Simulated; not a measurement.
A (001) slab of WN2 (R-3m (No. 166)), 9 planes, outer planes W (top) and N (bottom), with 9 atoms (W3N6) in a surface cell of A = 7.887 Å², as cut from the bulk:

```xyz
9
Lattice="3.0178 0.0000 0.0000 -1.5089 2.6135 0.0000 0.0000 0.0000 31.0760" Properties=species:S:1:pos:R:3 pbc="T T T"
N     1.5089    0.8712    7.5000
N     0.0000    0.0000   11.1258
W     1.5089    0.8712   12.1655
N     0.0000    1.7423   13.2052
N     1.5089    0.8712   16.8311
W     0.0000    1.7423   17.8708
N     0.0000    0.0000   18.9105
N     0.0000    1.7423   22.5363
W     0.0000    0.0000   23.5760
```

The calculation used DFT PBE, scalar-relativistic, plane waves, PAW. Settings: cutoff 420 eV, Γ-centred mesh 12×12×1 on the computed 9-atom cell, Gaussian smearing of 0.05 eV; no spin polarisation. The cell repeats along c with a dipole correction in the vacuum.

Against the same 9 atoms in the bulk, the slab as cut lies 8.378 eV higher and the relaxed slab 8.289 eV higher.

Q: Work out the surface energy before and after relaxation.

A: The slab has two faces, so γ = (E_slab − N·E_bulk)/(2A), the mean of both. As cut: 8.378/(2 × 7.887) = 0.5311 eV/Å², and 1 eV/Å² = 16.02 J/m², so γ = 8.51 J/m². Relaxed: 8.289/(2 × 7.887) = 0.5255 eV/Å² = 8.42 J/m². Relaxation recovers 1.1 % of the cost of cutting.

Q: What is the ideal work of this cut, per area?

A: Griffith's ideal work is 2γ: 17.02 J/m² if the new faces stay rigid, 16.84 J/m² if they relax. Other cuts parallel to this plane can cost less. One thickness was run, 9 planes, so γ can still shift with it.

Wall-clock times, where recorded: PBE single point (2 runs, 3 to 9 atoms), 13 to 81 s each; PBE cell relaxation (3 atoms), 2.1 min; PBE relaxation (9 atoms), 4.6 min. They ran on one thread of various AMD EPYC, Arm Neoverse and Intel Xeon processors. This isn't a like-for-like benchmark. The hosts were shared, so the times are rough. The program was a development build.
